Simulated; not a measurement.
Run this with the DFT code, driven from Python and show what comes out.

`deck.py`
```python
import json
import warnings

import dft as az

warnings.simplefilter('ignore', az.DeckWarning)

config = {
    'crystal': {
        'lattice': [
            [3.59735, -2.2073, 0.0],
            [3.59735, 2.2073, 0.0],
            [-0.003363, 0.0, 5.070299],
        ],
        'atoms': [
            {'symbol': 'Te', 'position': [0.68935, 0.68935, 0.28833]},
            {'symbol': 'Te', 'position': [0.31065, 0.31065, 0.71167]},
            {'symbol': 'Au', 'position': [0.0, 0.0, 0.0]},
        ],
    },
    'kpoints': {'mp_grid': {'kspacing': 0.3}},
    'hamiltonian': {'xc': 'pbesol'},
    'scf': {'occupations': {'method': 'gaussian', 'width': 0.1}},
    'output': {'forces': True, 'stress': True, 'eigenvalues': True},
    'basis': {'ecutrho_ratio': 4, 'ecutwfc': '58.8 Ry'},
    'accuracy': 'low',
}

planned = az.Session.from_dict(config).plan(threads=1, pin='off')
out = planned.execute()
r = out.report

energy = r['free_energy_ev']
print('Te2Au: {:.6f} eV = {:.6f} Ry = {:.6f} Ha'.format(energy, energy / 13.605693, energy / 27.211386))
print('Fermi level {:.4f} eV, {} k-points, {} symmetry operations'.format(r['fermi_energy_ev'], r['n_kpoints'], r['n_symmetry_ops']))

fermi = r['fermi_energy_ev']
print('levels less the Fermi level (eV) at the first k-points')
for k, levels in list(zip(r['kpoints_frac'], r['eigenvalues_ev']))[:3]:
    print('k = ({:.3f}, {:.3f}, {:.3f})'.format(*k))
    print('   ', ' '.join(f'{e - fermi:.3f}' for e in levels))

print('doubts on the final state:', r['published_state_doubts'] or 'none')
print('warnings:', sorted({n['data']['kind'] for n in out.notices if n['data'].get('severity') in ('warning', 'doubt')}) or 'none')

keep = ['free_energy_ev', 'energy_sigma0_ev', 'fermi_energy_ev', 'n_iterations', 'converged', 'magnetization_mub', 'n_kpoints']
with open('te2au.json', 'w') as handle:
    json.dump({key: r[key] for key in keep}, handle, indent=1)
```

```console
$ python deck.py
Te2Au: -26810.311685 eV = -1970.521581 Ry = -985.260791 Ha
Fermi level 11.9115 eV, 55 k-points, 4 symmetry operations
levels less the Fermi level (eV) at the first k-points
k = (0.000, 0.000, 0.000)
    -106.006 -57.537 -57.327 -57.304 -37.311 -37.298 -37.283 -37.269 -37.267 -37.255 -37.255 -37.253 -37.246 -37.237 -13.383 -10.067 -6.274 -5.661 -5.570 -4.425 -4.383 -3.499 -1.028 -0.989 -0.020 0.032 0.808 2.630 2.934 4.723 6.973
k = (0.000, 0.000, 0.200)
    -106.006 -57.537 -57.327 -57.304 -37.310 -37.298 -37.283 -37.271 -37.267 -37.256 -37.254 -37.252 -37.245 -37.238 -13.189 -10.628 -5.830 -5.525 -5.505 -4.442 -4.373 -3.382 -1.451 -1.161 -0.110 0.455 0.572 2.571 3.802 4.564 6.263
k = (0.000, 0.000, 0.400)
    -106.006 -57.537 -57.327 -57.304 -37.307 -37.297 -37.284 -37.274 -37.265 -37.258 -37.254 -37.251 -37.243 -37.239 -12.645 -11.619 -5.711 -5.391 -4.887 -4.468 -4.317 -2.799 -1.908 -1.522 -1.326 1.029 1.042 3.510 4.374 4.434 5.184
doubts on the final state: none
warnings: none
```

File `te2au.json` afterwards:
```json
{
 "free_energy_ev": -26810.31168545555,
 "energy_sigma0_ev": -26810.30629274778,
 "fermi_energy_ev": 11.911535182237326,
 "n_iterations": 6,
 "converged": true,
 "magnetization_mub": 0.0,
 "n_kpoints": 55
}
```

Notes:
- These settings explore the input space; cutoff and mesh may be short of convergence.
- The computed bands are complete only to about 5.0 eV above the Fermi level.
- The zero of the levels is a convention of the potentials, so an absolute Fermi energy is no work function.
- The starting cell is as deposited in a crystallographic database; the results hold for this polymorph, which needn't be the stable one.
- Levels are Kohn-Sham eigenvalues on this mesh, without spin-orbit coupling.
- Timing: 9 s on 1 thread of Intel(R) Xeon(R) 6975P-C (Granite Rapids), on a shared host, peak memory 0.64 GiB.

(Lines on the test bed's own set-up are left out of the output.)
